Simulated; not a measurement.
# InRh: a single-point run

Aim: a sound single-point run of InRh. The structure is shown as the input types it.

Computed with an electronic-structure code (DFT, LDA, PAW with the program's default frozen-core files, fully relativistic files with spin-orbit coupling; levels and slopes on a fine mesh, unless a step's input says otherwise).

1 further run of the same task is left out (it didn't finish).

## Step 1: The system as given

Symmetry: Pm-3m, No. 221, cubic system. The conventional cell has a = 3.161 Å, b = 3.161 Å, c = 3.161 Å, α = 90.00°, β = 90.00°, γ = 90.00°. In (site symmetry m-3m) has 8 Rh at 2.74 Å as nearest neighbours. Around Rh (site symmetry m-3m) lie 8 In at 2.74 Å.

Coordinates:

```cif
data_structure
_symmetry_space_group_name_H-M 'P 1'
_symmetry_Int_Tables_number 1
_cell_length_a 3.1606
_cell_length_b 3.1606
_cell_length_c 3.1606
_cell_angle_alpha 90.000
_cell_angle_beta 90.000
_cell_angle_gamma 90.000
_cell_volume 31.57
loop_
_atom_site_label
_atom_site_type_symbol
_atom_site_fract_x
_atom_site_fract_y
_atom_site_fract_z
_atom_site_occupancy
In1 In 0.50000 0.50000 0.50000 1
Rh1 Rh 0.00000 0.00000 0.00000 1
```

## Step 2: Input and run

The input, input.yaml:

```yaml
crystal:
  lattice:
    - [3.16058513115, 0.0, 0.0]
    - [0.0, 3.16058513115, 0.0]
    - [0.0, 0.0, 3.16058513115]
  atoms:
    - { symbol: In, position: [0.5, 0.5, 0.5] }
    - { symbol: Rh, position: [0.0, 0.0, 0.0] }
kpoints:
  mp_grid: { grid: [12, 12, 12] }
scf:
  occupations: { method: fermi_dirac, width: 0.08 }
  mixing: { algorithm: anderson, beta: 0.001, ndim: 1 }
  max_iter: 75
hamiltonian:
  xc: lda
  pseudopotentials: { kind: paw_fr }
magnetization:
  noncollinear: true
  spin_orbit: true
output:
  forces: true
  stress: true
  eigenvalues: true
  eigenstates:
    nscf_kmesh: { grid: [14, 14, 14] }
    de_dk: true
    e_range: [-14, 14]
checkpoint:
  write: ck
  write_wavefunctions: false
```

Run with:

```bash
$ dft run input.yaml --threads 1 --pin off --max-ram 3072MiB --backend cpu --events-out ev --progress --plain --runs-dir out
```

**Question.** How will this run end, and is anything wrong with its input?

This run ends as converged. That alone doesn't make the input a sound one.

The suspect setting: scf.mixing.algorithm is anderson; scf.mixing.beta is 0.001; scf.mixing.ndim is 1. The risk: mixing too weak. The residual crept for many cycles and then fell at once, which so weak a step can't do by itself: the program changed its mixing. Several mixing settings were changed at once, so this run can't tell how much each is to blame.

The test: delete scf.mixing.algorithm, scf.mixing.beta and scf.mixing.ndim (the default then holds).

Timing: of two timed runs behind this (inputs of 2 atoms), the shorter took 52 s of wall time and the longer 2.6 min, on one thread of Arm Neoverse V2. For example: LDA band structure with spin-orbit coupling, 52 s. The hosts were shared with other jobs. The program was a development build.
